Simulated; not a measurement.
## How far is PAW off for NaBi?

```yaml
crystal:
  lattice:
    - [3.40520, 0.00000, 0.00000]
    - [0.00000, 3.40520, 0.00000]
    - [0.00000, 0.00000, 4.86714]
  atoms:
    - { symbol: Na, position: [0.50000, 0.50000, 0.50000] }
    - { symbol: Bi, position: [0.00000, 0.00000, 0.00000] }
```

Atom numbers follow the list: Na1, Bi2.

The cell is the one relaxed in the Materials Project (mp-22924), not relaxed further here; entries there can be hypothetical.

Spin–orbit coupling is left out, though it moves levels of the heavy atoms by tenths of an eV or more.

All numbers are computed: DFT, PBEsol, PAW with the program's default frozen-core files, scalar-relativistic; DFT, PBEsol, all-electron LAPW, scalar-relativistic.

For PAW: a Γ-centred 11×11×8 k mesh, Fermi–Dirac smearing of 0.05 eV, cutoff 420 eV, no spin polarisation; the PAW files were made with PBE, and the program remakes their frozen cores for this functional. LAPW targets a basis error of 1 meV/atom. The runs share mesh, smearing and spin set-up. Plane-wave (PAW) pressures include the program's estimate of the Pulay term.

Stress and pressure are positive in compression.

Levels count from the Fermi level.

```
                      quantity     PAW    LAPW
                pressure (GPa)   -0.43   -0.42
               stress xx (GPa)   -0.50   -0.49
               stress zz (GPa)   -0.29   -0.29
highest filled level at Γ (eV)  -1.915  -1.917
  lowest empty level at Γ (eV)   0.530   0.530
highest filled level at A (eV)  -0.108  -0.111
  lowest empty level at A (eV)   3.099   3.101
```

PAW's pressure differs from the LAPW value by about 0.01 GPa or less.

Run times: of two timed runs behind this (inputs of 2 atoms), the shorter needed 7.6 s of wall time and the longer 24 s, on one thread (processor not recorded). The program was a development build.
